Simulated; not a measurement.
**Field gradients at the nuclei in In2O3**

The cell is a computed structure from the Materials Project (it need not be an observed phase).

Space group R-3c:H (No. 167); a = 5.5162, c = 14.5911 Å, γ = 120.00°.

| site | Wyckoff | site symmetry | x | y | z |
| --- | --- | --- | --- | --- | --- |
| In | 12c | 3. | 0.0000 | 0.0000 | 0.1429 |
| O | 18e | .2 | 0.6298 | 0.9632 | 0.9167 |

One atom of each set is listed; the run and its k-mesh use a cell of 10 atoms with edges of 5.81, 5.81, 5.81 Å.

The numbers come from a DFT calculation (r2SCAN, plane waves and PAW, scalar-relativistic, 500 eV cutoff, Γ-centred 6×6×6 k-points, Fermi–Dirac smearing 0.01 eV).

C_Q = eQV_zz/h, which is 24.18 MHz for Q = 1 b and V_zz = 10²¹ V/m²; η = (V_xx − V_yy)/V_zz.

¹¹⁵In: I = 9/2, Q = 772.0 mb; ¹⁷O: I = 5/2, Q = -25.58 mb. Nuclear quadrupole moments: year-2017 set (Pyykkö).

Q: Give the quadrupolar parameters of the distinct sites.

A: 

| site | atoms | first shell | V_zz (10²¹ V/m²) | η | C_Q (MHz) |
| --- | --- | --- | --- | --- | --- |
| In | 4 | 6 O at 2.13–2.26 Å | 4.48 | 0.00 | 83.6 |
| O | 6 | 4 In at 2.13–2.26 Å | -4.32 | 0.55 | 2.67 |

An axis of threefold or higher order runs through In, so V_zz lies along it and η is zero.

Without spin–orbit coupling (the program notes it for In) the gradients can shift by some per cent, and by up to a factor of two, as the program warns.

Hardware: 1 thread of Arm Neoverse V2 (aarch64; 8 cores open to the job, memory cap 3.0 GiB, no GPU), a shared host with a load of 0.5 a core. Wall time 38 s, CPU time 38 s, peak memory 0.87 GiB.
